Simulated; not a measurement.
## Two inputs for BaZn₂Si₂O₇

Cell: a Materials Project structure (computed, not necessarily an observed phase).

Space group Cmcm (No. 63); a = 13.0847, b = 7.9984, c = 6.7117 Å.

```
site  Wyckoff  site symmetry       x       y       z
  Ba       4c            m2m  0.5000  0.7288  0.2500
  Zn       8e            2..  0.2758  0.0000  0.5000
  Si       8g            ..m  0.3813  0.7055  0.7500
 O11       8g            ..m  0.8068  0.9632  0.2500
 O12      16h              1  0.6309  0.1895  0.4555
 O16       4c            m2m  0.5000  0.6195  0.7500
```

One atom of each set is listed; the run and its k-mesh use a cell of 24 atoms with edges of 7.67, 7.67, 6.71 Å.

Reference run. Level of theory: DFT, PBE, plane waves and PAW, scalar-relativistic, 420 eV cutoff, Γ-centred 4×4×4 k-points, Fermi–Dirac smearing 0.02 eV.

**Question.** The input is changed as follows: `kpoints.mp_grid.grid`: [4, 4, 4] → [1, 1, 1]; `scf.max_iter`: not typed → 50. What happens to V_zz (10²¹ V/m²) and η?

**Answer.** 

| site | V_zz reference | η reference | V_zz changed | η changed |
| --- | --- | --- | --- | --- |
| Ba | 13.08 | 0.35 | 14.66 | 0.88 |
| Zn | -1.10 | 1.00 | -0.98 | 0.16 |
| Si | 3.11 | 0.60 | 3.17 | 0.65 |
| O11 | -5.75 | 0.40 | -5.31 | 0.64 |
| O12 | 5.99 | 0.70 | 5.80 | 0.75 |
| O16 | 7.30 | 0.32 | 7.07 | 0.42 |

The largest change of V_zz is on Ba, from 13.08 to 14.66. In per cent, |V_zz| changes by +12 on Ba, -10 on Zn, +2 on Si, -8 to -3 on O (all sites that start above 0.5). Where |V_zz| stays above 0.1, η moves most on Zn, from 1.00 to 0.16. At these positions the changed run has forces up to 0.3 eV/Å, so its atoms aren't at their own equilibrium. SCF iterations: 9 and 9. The changed input holds the Γ point alone as its k-mesh, so its numbers aren't properties of the crystal.

On the reference run: Without spin–orbit coupling (the program notes it for Ba) the gradients can shift by some per cent, and by up to a factor of two, as the program warns.

Of two timed runs behind this (inputs of 24 atoms), the shorter took 8.8 s of wall time and the longer 1.8 min, on one thread of Arm Neoverse V1. Launch command: `dft run input.yaml --threads 1 --pin off --max-ram 2560MiB --backend cpu --events-out ev --progress --plain --runs-dir out`. The hosts were shared, so the times are rough. The program was a development build.
